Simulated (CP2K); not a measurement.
NiPt, 4 atoms in the cell. Symmetry: P4/mmm, No. 123, tetragonal system. The conventional cell has a = 2.710 Å, b = 2.710 Å, c = 3.578 Å, α = 90.00°, β = 90.00°, γ = 90.00°. Pt (site symmetry 4/mmm) is surrounded by 8 Ni at 2.62 Å and 4 Pt at 2.71 Å. Ni (site symmetry 4/mmm) is surrounded by 8 Pt at 2.62 Å and 4 Ni at 2.71 Å. The cell comes from a database or a generator and needn't be the stable form of this composition.

* Program: CP2K 2026.2
* Task: single point
* Functional: PBEsol
* Potentials or basis: GTH_POTENTIALS Pt GTH-PBE-q18, Ni GTH-PBE-q18; DZVP-MOLOPT-SR-GTH basis
* Density cutoff: 8163 eV
* k mesh: 4 × 8 × 6
* Occupations: fermi-dirac, width 0.05 eV
* Spin: collinear spin, antiferromagnetic start
* Starting moments: [0.0, 0.0, 1.0, -1.0] μB
* SCF solver: diagonalisation with k points
* Quickstep method: GPW
* EPS_DEFAULT: 1.0E-9
* EPS_SCF: 1.0E-6
* MAX_SCF: 150
* SCF_GUESS: ATOMIC
* k points reduced by the point group: yes
* Mesh centred on Gamma: yes
* CHOLESKY: OFF
* EPS_EIGVAL: 1.0E-7
* MIXING METHOD: PULAY_MIXING
* MIXING ALPHA: 0.4
* NBUFFER: 6
* NGRIDS: 5
* Basis sets: Pt DZVP-MOLOPT-SR-GTH-q18, Ni DZVP-MOLOPT-SR-GTH-q18
* Potentials: Pt GTH-PBE-q18 of GTH_POTENTIALS, Ni GTH-PBE-q18 of GTH_POTENTIALS
* MULTIPLICITY of the start: 1
* ADDED_MOS: [26, 26]
* REL_CUTOFF (Ry): 60 Ry
* MIXING BETA (1/bohr): 1.5 1/bohr
* CUTOFF of the grids: 600 Ry

Potentials or basis: GTH_POTENTIALS Pt GTH-PBE-q18, Ni GTH-PBE-q18; DZVP-MOLOPT-SR-GTH basis.

The run is started by

```console
$ OMP_NUM_THREADS=1 cp2k.psmp -i nipt_scf.inp -o nipt_scf.out
```

Hardware: 1 thread of Intel(R) Xeon(R) Platinum 8488C (Sapphire Rapids), on a shared host.

Task: How long does it take, and how much memory?

Result: Wall time 10 min on 1 thread of Intel(R) Xeon(R) Platinum 8488C (Sapphire Rapids), on a shared host, peak memory 0.64 GiB. Counts: scf iterations 93, k points 60, basis 104, bands 62, force evaluations 1.
